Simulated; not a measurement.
A sound run on GdTl₃ (Pm-3m), volume scaled by 0.94 (DFT, PBEsol, PAW with the program's default frozen-core files, scalar-relativistic):

```yaml
crystal:
  lattice:
    - [4.5942588499, 0.0, 0.0]
    - [0.0, 4.5942588499, 0.0]
    - [0.0, 0.0, 4.5942588499]
  atoms:
    - { symbol: Gd, position: [0.0, 0.0, 0.0], spin: 7.0 }
    - { symbol: Tl, position: [0.0, 0.5, 0.5] }
    - { symbol: Tl, position: [0.5, 0.0, 0.5] }
    - { symbol: Tl, position: [0.5, 0.5, 0.0] }
magnetization:
  spin_polarized: true
kpoints:
  mp_grid: { grid: [6, 6, 6] }
scf:
  occupations: { method: fermi_dirac, width: 0.05 }
hamiltonian:
  xc: pbesol
  pseudopotentials: { kind: paw }
output:
  forces: true
  stress: true
  eigenvalues: true
  populations: true
```

It converged in 11 iterations. Site moments (μB): Gd1 7.00, Tl2 0.00, Tl3 0.00, Tl4 0.00. Cell moment 7.09 μB. Pressure 4.30 GPa.

The input is then changed, output keys apart:

```diff
+  lower_state_search: light
+  eigensolver: { kind: davidson }
+  hubbard: { sites: [{ species: Gd, l: f, u_eff: 1.0 }], double_counting: fll }
```

Task: What happens?

Result: Self-consistency was reached. Free energy -43116.2565 eV against -43116.3169 eV (not comparable, since the functional, the files or the filling changed), cell moment 7.14 μB, pressure 4.26 GPa.
```
Gd: projections on atomic orbitals take those of the free atom [Kr 4d10] 4f7 5s2 5p6 5d1 6s2, of charge +0.00 (hamiltonian.pseudopotentials.projection_atoms); the dataset's partial waves leave at most 2.5e-4 of an orbital's norm unspanned inside its sphere
Tl: projections on atomic orbitals take those of the free atom [Xe 4f14] 5d10 6s2 6p1, of charge +0.00 (hamiltonian.pseudopotentials.projection_atoms); the dataset's partial waves leave at most 3.0e-5 of an orbital's norm unspanned inside its sphere
Engine: dft
Pseudopotentials: kind: paw
Pseudopotential: Gd, paw, valence charge 18, recommended cutoff 420 eV (normal), Gd.paw
Pseudopotential: Tl, paw, valence charge 13, recommended cutoff 420 eV (normal), Tl.paw
Functional definition: PBEsol
  exchange = pbesol_x
  correlation = pbesol_c
davidson cushion auto → off  (block headroom 7 ≥ Hubbard manifold empty extent 4; pin scf.eigensolver.cushion to override)
Crystal: 4 atoms, lattice volume = 96.972 Å³
Basis set: ecut = 420 eV, 1863 PW (Γ), exchange–correlation on 64×64×64 points (8 copies of the dense FFT grid, shifted against one another)
Bands: 39, of which v1, the nominal top of the filled ones, is band 29 counted from 1 (28 counted from 0)
[...]
--- Band table (eV; the first three rows and the last of 40) ---
  k-point 0 ↑: bands = ["-31.4166", "-8.8516", "-8.8516", "-8.8516", "1.7012", "1.7543", "1.7543", "1.7543", "2.0076", "2.0076", "2.4135", "2.4135", "2.4135", "2.6764", "2.6764", "2.9294", "3.0244", "3.0244", "3.0244", "3.4418", "8.5006", "8.5006", "8.5006", "8.5027", "8.5027", "8.5027", "8.5135", "10.0568", "10.0568", "12.5252", "12.5252", "12.5252", "16.1544", "16.1544", "16.1544", "16.8768", "1 …
  k-point 1 ↑: bands = ["-31.4163", "-8.8662", "-8.8527", "-8.8527", "1.7638", "1.7740", "1.8226", "1.8226", "2.0363", "2.0692", "2.3925", "2.4261", "2.4261", "2.6298", "2.6773", "2.8858", "2.9255", "2.9255", "3.0245", "3.6837", "8.4763", "8.4856", "8.5038", "8.5038", "8.5091", "8.5091", "8.5149", "8.9840", "10.2047", "12.5486", "12.5486", "13.3161", "15.2985", "15.8244", "15.8244", "16.1320", "17 …
  k-point 2 ↑: bands = ["-31.4159", "-8.8951", "-8.8549", "-8.8549", "1.8180", "1.9180", "2.0135", "2.0135", "2.0980", "2.2237", "2.3456", "2.4427", "2.4427", "2.4962", "2.6708", "2.6841", "2.6841", "2.7759", "3.0246", "4.3968", "7.2226", "8.4586", "8.5086", "8.5086", "8.5177", "8.5239", "8.5239", "8.5243", "10.6027", "12.5102", "12.5102", "13.6799", "14.4176", "15.7979", "15.7979", "16.0878", "17 …
  k-point 19 ↓: bands = ["-28.3339", "-6.6444", "-6.6444", "-6.6444", "1.8865", "1.8865", "1.8865", "1.9286", "2.1522", "2.1522", "2.1522", "2.4793", "2.4793", "2.4793", "2.5346", "2.5346", "2.9372", "2.9372", "2.9372", "8.0693", "8.0693", "8.0693", "10.1793", "11.9205", "11.9205", "11.9205", "14.6346", "14.6346", "14.6346", "14.6787", "14.6787", "14.6787", "14.7511", "17.2261", "17.7765", "17.776 …
Occupation matrices written to <dir>
--- Löwdin populations: 4 sites ---
  site symbol       q [e]    m [muB]
     0     Gd     17.6756     7.1968
     1     Tl     13.0840    -0.0181
     2     Tl     13.0840    -0.0181
     3     Tl     13.0840    -0.0181
  spilling = 0.001269 (of n_electrons = 57.000000)
```

Of two timed runs behind this (inputs of 4 atoms), the shorter took 6.3 s of wall time and the longer 9 s, on 2 threads of Arm Neoverse V2. Launch command: `dft run input.yaml --threads 2 --pin off --max-ram 6144MiB --backend cpu --events-out ev --progress --plain --runs-dir out`. The hosts were shared, and the program was a development build.
